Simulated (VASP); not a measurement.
Runs of VASP 6.6.1 on Cu2O (Cuprite). The structure is cubic, space group Pn-3m (No. 224). Conventional cell: a = 4.260 Å, b = 4.260 Å, c = 4.260 Å, α = 90.00°, β = 90.00°, γ = 90.00°. Cu (site symmetry -3m) is surrounded by 2 O at 1.84 Å. O (site symmetry -43m) has 4 Cu at 1.84 Å as nearest neighbours. 

```tsv
task	level	potentials or basis	cell	cutoff (eV)	smearing	gap on the mesh (eV)	pressure (GPa)	relaxed volume (Å³/atom)
band structure	TB-mBJ	VASP PAW PBE potentials, release 64 (Cu, O)	as given	520	fermi-dirac 0.05 eV	0.80	-	-
relaxation of cell and atoms	PBE	VASP PAW PBE potentials, release 54 (Cu, O)	relaxed	600	fermi-dirac 0.05 eV	0.47	0.0	13.33
single point	PBE	VASP PAW PBE potentials, release 64 (Cu, O)	as given	520	gaussian 0.015 eV	(a)	4.0	-
relaxation of cell and atoms	PBE	VASP PAW PBE potentials, release 64 (Cu, O_h)	relaxed	980	fermi-dirac 0.05 eV	0.47	0.0	13.33
relaxation of cell and atoms	PBE	VASP PAW PBE potentials, release 54 (Cu, O)	relaxed	580	fermi-dirac 0.05 eV	0.47	0.0	13.32
```

Alike in all rows: no spin polarisation; k mesh 6 × 6 × 6.

**Question.** Fill in the values left out.

**Answer.** (a) 0.54.

Caveats: the PAW data sets were made with another functional, which shifts forces and pressure a little (some runs).

A k mesh can miss the band edges.

Wall time of the runs with 6 atoms in the input: PBE single point, 28 s on one MPI rank of Intel Xeon Platinum 8559C (Emerald Rapids); TB-mBJ band structure, 2.2 min on one MPI rank of Intel Xeon 6975P-C (Granite Rapids); PBE cell relaxation (3 runs), 85 s to 4.1 min each on one MPI rank of Intel Xeon Platinum 8559C (Emerald Rapids). This isn't a like-for-like benchmark. The hosts were shared, so the times are rough.
